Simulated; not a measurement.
FeO2:

```
Fe O
1.0
     1.49585    0.86363    4.92114
    -1.49585    0.86363    4.92114
     0.00000   -1.72726    4.92114
Fe O
1 2
Cartesian
  0.0000 0.0000 7.3817
  0.0000 0.0000 3.4264
  0.0000 0.0000 11.3371
```

The cell comes from a database or a generator and needn't be the stable form of this composition.

Base run:

```yaml
Program: an electronic-structure code
Functional: PBEsol
Potentials_or_basis: all-electron LAPW, scalar-relativistic
Cutoff: 388 eV (chosen from the basis error)
Basis_error_allowed: 0.002 eV/atom
k_mesh: 10 × 10 × 10
Occupations: fermi-dirac, width 0.05 eV
Spin: no spin polarisation
```

Its results: band gap on the k mesh none (metal or under the smearing width); pressure -28.3 GPa; largest force 2.114 eV/Å.

Question: The run is repeated on the same cell with these changes: spin from no spin polarisation to collinear spin, ferromagnetic start. What comes out?

Answer: Band gap on the k mesh none (metal or under the smearing width); pressure -24.6 GPa; net moment 2.00 μB per cell; site moments Fe +1.88; O +0.03 μB; largest force 1.633 eV/Å.

Caveats: semilocal functionals often make such compounds metallic where correlation or magnetic order opens a gap, which also shifts bond lengths; forces of over 1 eV/Å show positions far from the minimum, so gaps and moduli don't describe the material at rest; the pressure on the cell as given is tens of GPa (some runs); a cell with one magnetic atom can't hold antiferromagnetic order, which such compounds often take (some runs).

Of two timed runs behind this (PBEsol single point; inputs of 3 atoms), the shorter needed 6.4 s of wall time and the longer 19 s, on 4 threads of Intel Xeon Platinum 8488C (Sapphire Rapids). Launch command: `dft run input.yaml --threads 4 --pin off --max-ram 12288MiB --backend cpu --events-out ev --progress --plain --runs-dir out`. The hosts were shared, and the program was a development build.
